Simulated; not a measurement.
The system is Li3ClO.

```xyz
5
Lattice="3.9083 0.0000 0.0000 0.0000 3.9083 0.0000 0.0000 0.0000 3.9083" Properties=species:S:1:pos:R:3 pbc="T T T"
Cl    0.0000    0.0000    0.0000
O     1.9542    1.9542    1.9542
Li    1.9542    1.9542    0.0000
Li    1.9542    0.0000    1.9542
Li    0.0000    1.9542    1.9542
```

The cell comes from a database or a generator and needn't be the stable form of this composition.

| Item | Value |
| --- | --- |
| Program | unnamed code |
| Task | single point |
| Functional | PBE |
| Potentials or basis | all-electron LAPW, scalar-relativistic |
| Cutoff | 291 eV (chosen from the basis error) |
| Basis error allowed | 0.001 eV/atom |
| k mesh | 7 × 7 × 7 |
| Occupations | fermi-dirac, width 0.05 eV |
| Spin | no spin polarisation |

On this cell: pressure -0.9 GPa; largest force zero by symmetry; band gap on the k mesh 4.76 eV, indirect (least direct gap 5.00 eV).

The same run follows on a disturbed copy (atoms moved at random, drawn with an rms of 0.05 Å):

```
CELL_PARAMETERS angstrom
3.90834 0.00000 0.00000
0.00000 3.90834 0.00000
0.00000 0.00000 3.90834
ATOMIC_POSITIONS crystal
Cl 0.01285 0.00968 0.00348
O 0.50297 0.50772 0.49848
Li 0.49611 0.49759 0.99103
Li 0.50207 0.00207 0.49335
Li 0.99412 0.49942 0.49476
```

Question: What does the disturbed cell give?

Answer: The energy moves by +1.5 meV/atom; pressure -0.8 GPa; largest force 0.164 eV/Å; band gap on the k mesh 4.76 eV, indirect (least direct gap 5.01 eV).

Forces in eV/Å, atoms in the order of the input:
```
Cl  -0.068  0.004 -0.031
O   -0.045 -0.118 -0.074
Li  -0.010  0.042  0.121
Li  -0.038  0.040 -0.004
Li   0.160  0.033 -0.011
```

Caveats: an odd mesh through Γ misses points on the zone boundary, where band edges often lie.

The runs don't all hold the same shells in valence.

Timing: of two timed runs behind this (PBE single point; inputs of 5 atoms), the shorter took 3.8 s of wall time and the longer 33 s, on 4 threads of AMD EPYC 7R43 (Zen 3). Launch command: `dft run input.yaml --threads 4 --pin off --max-ram 12288MiB --backend cpu --events-out ev --progress --plain --runs-dir out`. The hosts were shared, and the program was a development build.
